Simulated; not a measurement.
## Ti₂Ga: strain energy, fitted

Ti₂Ga, P6_3/mmc, a = 4.475 Å, c = 5.386 Å. The structure is a COD entry; whether it is the stable form wasn't checked. The program: PBEsol, PAW, 420 eV, Γ-centred 12×12×8 mesh on 6 atoms, Gaussian smearing 0.10 eV; no spin polarisation. Series: uniaxial strain along c, with a, b and atoms relaxed; x is the strain in per cent. y is the free energy over the unstrained cell, V0 = 15.568 Å³/atom.

| x (%) | y (meV/atom) |
| --- | --- |
| -6.0 | ? |
| -4.0 | 18.31 |
| -2.0 | 4.35 |
| 0.0 | 0.00 |
| 2.0 | 3.98 |
| 4.0 | 15.19 |
| 6.0 | 32.76 |

Question: Fit y = c2 x² + c3 x³ to the other rows, turn c2 into a modulus, and predict the missing energy.

Answer: Least squares on the rows shown. y = 1.0491 x² − 0.023359 x³. In eV per unit strain² c2 is 10.49; this is Young's modulus along the axis (E = ½ Y V0 ε²): 2 × 10.49 × 160.2 / (15.568) = 216 GPa. At x = -6.0 the fit asked for gives 42.81 meV/atom. The run gave 44.11 meV/atom, so the fit is 1.30 meV/atom too low, 2.9 % of the span of the series, against an rms of 0.05 meV/atom on the fitted rows. The row lies outside the fitted range. With a term in x⁴ added, a fit to the same known rows predicts 43.28 meV/atom, which recovers part of the miss; the known rows don't hold the rest.

Wall-clock times with 6 atoms in the input, where recorded: PBEsol single point, 14 s; PBEsol cell relaxation (6 runs), 2.4 to 2.6 min each. They ran on one thread of Intel Xeon Platinum 8488C (Sapphire Rapids). Each time covers all that its run computed. The hosts were shared, so the times are rough. The program was a development build.
